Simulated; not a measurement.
# AgPd (R-3m): further runs

Runs on AgPd. Level: PBE. Tasks: single point.

All numbers are computed with an electronic-structure code; they aren't measurements. Logs are shortened: lines on timing, memory, paths and dates and some standing lists are left out, and cuts for length are marked.

### 1 The structure

It takes space group R-3m (No. 166, trigonal). Conventional cell: a = 2.824 Å, b = 2.824 Å, c = 13.903 Å, α = 90.00°, β = 90.00°, γ = 120.00°. Ag (site symmetry -3m) is surrounded by 6 Ag at 2.82 Å and 6 Pd at 2.83 Å. Pd (site symmetry -3m) is surrounded by 6 Pd at 2.82 Å and 6 Ag at 2.83 Å.

The cell comes from a database or a generator and needn't be the stable form of this composition.

### 2 Single point, PBE, 15.04 Å³/atom (volume scaled by 0.94)

input.yaml reads:

```yaml
crystal:
  lattice:
    - [1.3831195691, 0.7985444555, 4.5397501087]
    - [-1.3831195691, 0.7985444555, 4.5397501087]
    - [0.0, -1.597088911, 4.5397501087]
  atoms:
    - { symbol: Ag, position: [0.0, 0.0, 0.0] }
    - { symbol: Pd, position: [0.5, 0.5, 0.5] }
kpoints:
  mp_grid: { grid: [11, 11, 11] }
scf:
  occupations: { method: fermi_dirac, width: 0.05 }
hamiltonian:
  xc: pbe
  pseudopotentials: { kind: all_electron, lapw: { basis_error: 0.0005 } }
output:
  forces: true
  stress: true
  eigenvalues: true
```

Potentials or basis: all-electron LAPW, scalar-relativistic.

On the command line:

```
$ dft run input.yaml --threads 1 --pin off --max-ram 3072MiB --backend cpu --events-out ev --progress --plain --runs-dir out
```

The program printed:

```text
Warning: RAYON_NUM_THREADS=1 ignored (pool sized by the plan → 1); use --threads N
LAPW: plane waves up to 8.650 Å⁻¹, error target 5.0e-4 eV per atom; small_component_spin mean_spin; Pd in spheres of 1.383 Å, 28 of its electrons in bands, Dirac shells []; Ag in spheres of 1.383 Å, 29 of its electrons in bands, Dirac shells [] (how accurate: hamiltonian.pseudopotentials.lapw.basis_error, Limitations)
Engine: dft, x86_64-unknown-linux-gnu
Pseudopotentials: kind: all_electron
Pseudopotential: Ag, LAPW, valence charge 29, lapw/all_electron/scalar/gaussian/Ag, Koelling and Harmon's equation, gaussian nucleus
Pseudopotential: Pd, LAPW, valence charge 28, lapw/all_electron/scalar/gaussian/Pd, Koelling and Harmon's equation, gaussian nucleus
Functional definition: PBE
  parameter kappa = 0.804
  parameter beta = 0.06672455060314922
  exchange = pbe_x(kappa = kappa, mu = beta*pi^2/3)
  correlation = pbe_c(beta = beta)
Crystal: 2 atoms, lattice volume = 30.084 Å³
Basis set: ecut = 285.0668359905706 eV, 337 PW (Γ), FFT grids on a1−a3, a2−a3, a3, exchange–correlation at level 2
Bands: 35, of which v1, the nominal top of the filled ones, is band 29 counted from 1 (28 counted from 0)
Symmetry: 12 space group operations
Space group: R-3m (ITA 166), of the structure as read, at distance tolerance 3.1e-5 Å
k-points: 146 of 1331
Non-local potential: Ag, projectors of the file, none
Non-local potential: Pd, projectors of the file, none
Initial density: superposition of atomic densities (chi_scale 0.1, normalization cell, long waves kept (reshape's long-wave potential 0.00 eV rms))
Initial wavefunctions: plane waves of lowest kinetic energy (no species holds an atomic orbital)
Functional: x = pbe(κ = 0.804, μ = 0.2195149727645171), c = pbe(β = 0.06672455060314922)
iter 1 solved again at ethr=2.54e-3 eV; its pass at ethr=1.00e-1 eV (dr2=1.45e0 eV) is discarded
SCF iter   1: F=—  HF=-281964.459477 eV  |F-HF|=—  |Δ(HF+E_count)|=         —  Δρ=5.26e-2  dr2=1.45e0  ethr=2.54e-3  ⟨swp⟩=2.0  Hψ=31855  notcnv=0
preconditioner: auto → Kerker (q_TF=auto, 3.035 Å⁻¹)  [metal: Δε(μ)=0.009 eV  Ē_g=13.333 eV  σ=0.050 eV  W_gap=0.04  n_scr=16 (ndim 8)  ℏωp=31.0 eV  f_vac=0.003  D(μ)=1.71/eV (n_scr^D=16)]
SCF iter   2: F=—  HF=-281963.957118 eV  |F-HF|=—  |Δ(HF+E_count)|=   5.02e-1  Δρ=2.89e-2  dr2=7.45e-1  ethr=2.54e-3  ⟨swp⟩=2.9  Hψ=14402  notcnv=0
iter 3 solved again at ethr=1.04e-4 eV; its pass at ethr=1.31e-3 eV (dr2=5.94e-2 eV) is discarded
SCF iter   3: F=—  HF=-281963.023218 eV  |F-HF|=—  |Δ(HF+E_count)|=   9.34e-1  Δρ=1.20e-2  dr2=5.95e-2  ethr=1.04e-4  ⟨swp⟩=2.0  Hψ=24789  notcnv=0
SCF iter   4: F=—  HF=-281963.002806 eV  |F-HF|=—  |Δ(HF+E_count)|=         —  Δρ=7.13e-3  dr2=1.49e-2  ethr=1.04e-4  ⟨swp⟩=2.0  Hψ=14097  notcnv=0
the basis was enlarged: its passes take 198.0 KiB over the memory plan, 1 of 1 planned eigensolver slots
SCF iter   5: F=—  HF=-281963.000267 eV  |F-HF|=—  |Δ(HF+E_count)|=   2.54e-3  Δρ=3.43e-3  dr2=4.25e-3  ethr=2.61e-5  ⟨swp⟩=2.0  Hψ=14548  notcnv=0
SCF iter   6: F=—  HF=-281963.001444 eV  |F-HF|=—  |Δ(HF+E_count)|=   1.18e-3  Δρ=1.24e-3  dr2=1.20e-3  ethr=7.46e-6  ⟨swp⟩=2.0  Hψ=14600  notcnv=0
SCF iter   7: F=—  HF=-281963.001080 eV  |F-HF|=—  |Δ(HF+E_count)|=   3.64e-4  Δρ=3.24e-4  dr2=5.95e-5  ethr=2.11e-6  ⟨swp⟩=2.0  Hψ=14600  notcnv=0
SCF iter   8: F=—  HF=-281963.001073 eV  |F-HF|=—  |Δ(HF+E_count)|=   6.15e-6  Δρ=1.17e-4  dr2=9.12e-6  ethr=1.04e-7  ⟨swp⟩=2.0  Hψ=14595  notcnv=0
SCF iter   9: F=—  HF=-281963.001073 eV  |F-HF|=—  |Δ(HF+E_count)|=   6.32e-7  Δρ=4.91e-5  dr2=2.49e-6  ethr=1.60e-8  ⟨swp⟩=2.0  Hψ=14595  notcnv=0
SCF iter  10: F=-281963.001072 eV  HF=-281963.001072 eV  |F-HF|=2.38e-8  |Δ(HF+E_count)|=   5.90e-7  Δρ=1.41e-5  dr2=5.77e-8  ethr=4.38e-9  ⟨swp⟩=2.0  Hψ=14595  notcnv=0
SCF 1 converged in 10 iterations: F = -281963.001072 eV  dr2 = 5.77e-8
SCF converged after 10 iterations
Free energy (F): -281963.001072 eV
Harris-Foulkes:  -281963.001072 eV  (|F-HF|=2.38e-8)
Internal energy: -281962.994754 eV  (E = F + TS)
E sigma→0 (E₀):  -281962.997913 eV
Entropy (-TS):   -0.006319 eV (-3.159 meV/atom)
Fermi energy:    21.165913 eV
--- Per-component energies (eV) ---
  E_band       = -6630.855474
  E_kinetic    = 294551.698372
  E_xc         = -7991.041292
  E_electrostatic = -568523.651833  (all electrons and nuclei)
  E_smearing   = -0.006319  (= −TS)
  E_closure    = 0.000000  (closes the sum)
  E_atoms      = -281956.546631  (free atoms, spherical and without spin; not in F)
  Σ components = -281963.001072   (vs F -281963.001072, Δ=0.00e0)
  Basis errors (estimates in eV, not in F): energy 1.2e-4 per atom: plane waves 9.9e-5 (5.0e-5 summed), levels above the bands 4.0e-127, relativity 1.9e-8, radial functions 1.6e-5, core shells 4.6e-8; eigenvalues (radial functions only) 3.8e-7; not estimated: angular momenta, meshes, grids; target (lapw.basis_error) 5.0e-4; muffin-tin radii Pd 1.383 Å, Ag 1.383 Å
--- Forces (eV/Å), atoms counted from 1 ---
  atom   1  Ag     0.00000000    -0.00000000     0.00000000
  atom   2  Pd    -0.00000000     0.00000000     0.00000000
  max |Σ_I F_I| component: 3.16e-30 eV/Å
--- Stress (GPa, compression-positive) ---
       14.122812       0.000000       0.000000
        0.000000      14.122812       0.000000
        0.000000       0.000000      13.960170
  P = ⅓ Tr σ = 14.0686 GPa (140.686 kbar)
--- Band table (eV; the first three rows and the last of 146) ---
  k-point 0: bands = ["-333.7515", "-333.7515", "-333.7359", "-333.7359", "-333.7345", "-302.8773", "-302.8773", "-302.8309", "-302.8309", "-302.8308", "-70.4882", "-62.6497", "-33.9560", "-33.8689", "-33.8689", "-28.3363", "-28.2590", "-28.2590", "13.5668", "15.1327", "16.6616", "16.6616", "17.5851", "17.5851", "17.7550", "19.1680", "19.1680", "20.6563", "20.6563", "21.6035", "27.2821", "37.3897", "38.0498", "41.4352", "41.4352"]
  k-point 1: bands = ["-333.7515", "-333.7515", "-333.7359", "-333.7359", "-333.7345", "-302.8773", "-302.8773", "-302.8309", "-302.8309", "-302.8308", "-70.4865", "-62.6469", "-33.9537", "-33.8854", "-33.8730", "-28.3336", "-28.2831", "-28.2649", "13.8345", "15.2963", "16.5720", "16.8033", "17.4059", "17.6074", "17.8593", "19.0247", "19.2904", "19.8667", "20.5948", "22.6933", "27.3532", "37.3894", "38.2865", "40.0951", "40.9727"]
  k-point 2: bands = ["-333.7515", "-333.7515", "-333.7359", "-333.7359", "-333.7345", "-302.8773", "-302.8773", "-302.8309", "-302.8309", "-302.8308", "-70.4819", "-62.6397", "-33.9475", "-33.9297", "-33.8840", "-28.3475", "-28.3263", "-28.2807", "14.5625", "15.6819", "16.4285", "16.9652", "17.1965", "17.6473", "18.0259", "18.7666", "19.1465", "19.6660", "20.4285", "24.2106", "27.7207", "35.6822", "38.3134", "39.1796", "39.6431"]
  k-point 145: bands = ["-333.7515", "-333.7515", "-333.7359", "-333.7359", "-333.7345", "-302.8773", "-302.8773", "-302.8309", "-302.8309", "-302.8308", "-70.4865", "-62.6470", "-33.9505", "-33.8855", "-33.8729", "-28.3390", "-28.2831", "-28.2650", "14.8890", "15.8944", "16.6398", "16.8903", "16.9032", "17.5245", "17.9485", "18.7229", "18.8795", "18.9756", "20.2852", "20.4235", "34.4581", "35.1833", "38.3747", "39.0699", "41.3164"]
```

Wall time 2.4 min (1 thread of Intel Xeon at 2.50GHz (Skylake/Cascade Lake), shared host); peak memory 0.71 GiB.

What came out:

* Free energy: -281963.0011 eV
* Pressure: 14.1 GPa
* Band gap on the k mesh: none (metal or under the smearing width)

### 3 Single point, PBE, 15.36 Å³/atom (volume scaled by 0.96)

Edit input.yaml of step 2 so:

```diff
@@ -2,5 +2,5 @@
   lattice:
-    - [1.3831195691, 0.7985444555, 4.5397501087]
-    - [-1.3831195691, 0.7985444555, 4.5397501087]
-    - [0.0, -1.597088911, 4.5397501087]
+    - [1.3928601686, 0.8041681933, 4.5717212333]
+    - [-1.3928601686, 0.8041681933, 4.5717212333]
+    - [0.0, -1.6083363866, 4.5717212333]
   atoms:
```

Potentials or basis: all-electron LAPW, scalar-relativistic.

On the command line:

```
$ dft run input.yaml --threads 1 --pin off --max-ram 3072MiB --backend cpu --events-out ev --progress --plain --runs-dir out
```

Wall time 2.6 min (1 thread of Intel Xeon at 2.50GHz (Skylake/Cascade Lake), shared host); peak memory 0.7 GiB.

The run converged. Its results:

```
Free energy            : -281963.0491 eV
Pressure               : 10.0 GPa
Band gap on the k mesh : none (metal or under the smearing width)
```

### 4 Single point, PBE, 15.68 Å³/atom (volume scaled by 0.98)

Edit input.yaml of step 3 so:

```diff
@@ -2,5 +2,5 @@
   lattice:
-    - [1.3928601686, 0.8041681933, 4.5717212333]
-    - [-1.3928601686, 0.8041681933, 4.5717212333]
-    - [0.0, -1.6083363866, 4.5717212333]
+    - [1.4024664044, 0.8097143561, 4.6032513416]
+    - [-1.4024664044, 0.8097143561, 4.6032513416]
+    - [0.0, -1.6194287122, 4.6032513416]
   atoms:
```

On the command line:

```
$ dft run input.yaml --threads 1 --pin off --max-ram 3072MiB --backend cpu --events-out ev --progress --plain --runs-dir out
```

It took 2.6 min on 1 thread of Intel Xeon at 2.50GHz (Skylake/Cascade Lake), shared host; peak memory 0.71 GiB.

The run converged. Its results:

```
Free energy            : -281963.0819 eV
Pressure               : 6.5 GPa
Band gap on the k mesh : none (metal or under the smearing width)
```

### 5 Single point, PBE, 16.00 Å³/atom

Edit input.yaml of step 4 so:

```diff
@@ -2,5 +2,5 @@
   lattice:
-    - [1.4024664044, 0.8097143561, 4.6032513416]
-    - [-1.4024664044, 0.8097143561, 4.6032513416]
-    - [0.0, -1.6194287122, 4.6032513416]
+    - [1.4119428162, 0.815185565, 4.6343553347]
+    - [-1.4119428162, 0.815185565, 4.6343553347]
+    - [0.0, -1.63037113, 4.6343553347]
   atoms:
```

On the command line:

```
$ dft run input.yaml --threads 1 --pin off --max-ram 3072MiB --backend cpu --events-out ev --progress --plain --runs-dir out
```

Wall time 2.4 min (1 thread of Intel Xeon at 2.50GHz (Skylake/Cascade Lake), shared host); peak memory 0.71 GiB.

It converged, with:

| Quantity | Value |
| --- | --- |
| Free energy | -281963.1015 eV |
| Pressure | 3.4 GPa |
| Band gap on the k mesh | none (metal or under the smearing width) |

### 6 Single point, PBE, 16.32 Å³/atom (volume scaled by 1.02)

Edit input.yaml of step 5 so:

```diff
@@ -2,5 +2,5 @@
   lattice:
-    - [1.4119428162, 0.815185565, 4.6343553347]
-    - [-1.4119428162, 0.815185565, 4.6343553347]
-    - [0.0, -1.63037113, 4.6343553347]
+    - [1.4212937034, 0.8205843022, 4.6650473241]
+    - [-1.4212937034, 0.8205843022, 4.6650473241]
+    - [0.0, -1.6411686045, 4.6650473241]
   atoms:
```

Potentials or basis: all-electron LAPW, scalar-relativistic.

On the command line:

```
$ dft run input.yaml --threads 1 --pin off --max-ram 3072MiB --backend cpu --events-out ev --progress --plain --runs-dir out
```

It took 2.2 min on 1 thread of Intel Xeon at 2.50GHz (Skylake/Cascade Lake), shared host; peak memory 0.69 GiB.

It converged, with:

```
Free energy            : -281963.1093 eV
Pressure               : 0.6 GPa
Band gap on the k mesh : none (metal or under the smearing width)
```

### 7 Single point, PBE, 16.64 Å³/atom (volume scaled by 1.04)

Edit input.yaml of step 6 so:

```diff
@@ -2,5 +2,5 @@
   lattice:
-    - [1.4212937034, 0.8205843022, 4.6650473241]
-    - [-1.4212937034, 0.8205843022, 4.6650473241]
-    - [0.0, -1.6411686045, 4.6650473241]
+    - [1.4305231419, 0.825912921, 4.695340688]
+    - [-1.4305231419, 0.825912921, 4.695340688]
+    - [0.0, -1.6518258421, 4.695340688]
   atoms:
```

On the command line:

```
$ dft run input.yaml --threads 1 --pin off --max-ram 3072MiB --backend cpu --events-out ev --progress --plain --runs-dir out
```

It took 2 min on 1 thread of Intel Xeon at 2.50GHz (Skylake/Cascade Lake), shared host; peak memory 0.66 GiB.

The run converged. Its results:

| Quantity | Value |
| --- | --- |
| Free energy | -281963.1068 eV |
| Pressure | -1.8 GPa |
| Band gap on the k mesh | none (metal or under the smearing width) |

### 8 Single point, PBE, 16.96 Å³/atom (volume scaled by 1.06)

Edit input.yaml of step 7 so:

```diff
@@ -2,5 +2,5 @@
   lattice:
-    - [1.4305231419, 0.825912921, 4.695340688]
-    - [-1.4305231419, 0.825912921, 4.695340688]
-    - [0.0, -1.6518258421, 4.695340688]
+    - [1.4396349999, 0.8311736547, 4.7252481229]
+    - [-1.4396349999, 0.8311736547, 4.7252481229]
+    - [0.0, -1.6623473095, 4.7252481229]
   atoms:
```

On the command line:

```
$ dft run input.yaml --threads 1 --pin off --max-ram 3072MiB --backend cpu --events-out ev --progress --plain --runs-dir out
```

It took 2 min on 1 thread of Intel Xeon at 2.50GHz (Skylake/Cascade Lake), shared host; peak memory 0.66 GiB.

Results (log left out):

```yaml
Free_energy: -281963.0954 eV
Pressure: -3.9 GPa
Band_gap_on_the_k_mesh: none (metal or under the smearing width)
```

### 9 The reference run

An earlier run on the cell as given: functional PBE; potentials or basis all-electron LAPW, scalar-relativistic; cutoff 253 eV (chosen from the basis error); basis error allowed 0.001 eV/atom; k mesh 11 × 11 × 11; occupations fermi-dirac, width 0.05 eV; no spin polarisation.

* Pressure: 3.4 GPa
* Band gap on the k mesh: none (metal or under the smearing width)
